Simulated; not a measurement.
# Tl2WO4, one structure, two calculations

Cell: a computed structure from the Materials Project (it need not be an observed phase).

Space group P-3m1 (No. 164); a = 6.2254, c = 8.3386 Å, γ = 120.00°.

```csv
site,Wyckoff,site symmetry,x,y,z
Tl1,2d,3m.,0.3333,0.6667,0.8207
Tl3,1b,-3m.,0.0000,0.0000,0.5000
Tl4,1a,-3m.,0.0000,0.0000,0.0000
W,2d,3m.,0.3333,0.6667,0.3170
O7,6i,.m.,0.8223,0.1777,0.7575
O13,2d,3m.,0.6667,0.3333,0.4676
```

One atom of each set is listed.

First run. Method: Kohn–Sham DFT, PBE, plane waves and PAW, scalar-relativistic, 420 eV cutoff, Γ-centred 4×4×3 k-points, Fermi–Dirac smearing 0.02 eV.

```tsv
site	V_zz (10²¹ V/m²)	η
Tl1	-22.3	0.00
Tl3	-11.77	0.00
Tl4	-11.08	0.00
W	-3.93	0.00
O7	0.68	0.85
O13	2.85	0.00
```

Second run. The same atoms and settings, except that spin–orbit coupling is included (fully relativistic PAW files).

Question: Given the first result, estimate the second.

Answer: 

```tsv
site	V_zz	η	change of V_zz
Tl1	-23.2	0.00	-0.81
Tl3	-12.36	0.00	-0.59
Tl4	-11.55	0.00	-0.47
W	-3.69	0.00	+0.24
O7	0.69	0.83	+0.01
O13	3.04	0.00	+0.19
```

The largest change of V_zz is on Tl1, from -22.3 to -23.2. In per cent, |V_zz| changes by +4 to +5 on Tl, -6 on W, +1 to +6 on O (all sites that start above 0.5).

Cost: of two timed runs behind this (inputs of 14 atoms), the shorter took 11 s of wall time and the longer 85 s, on one thread of AMD EPYC 9R14 (Zen 4). Launch command: `dft run input.yaml --threads 1 --pin off --max-ram 2560MiB --backend cpu --events-out ev --progress --plain --runs-dir out`. The hosts were shared, so the times are rough. The program was a development build.
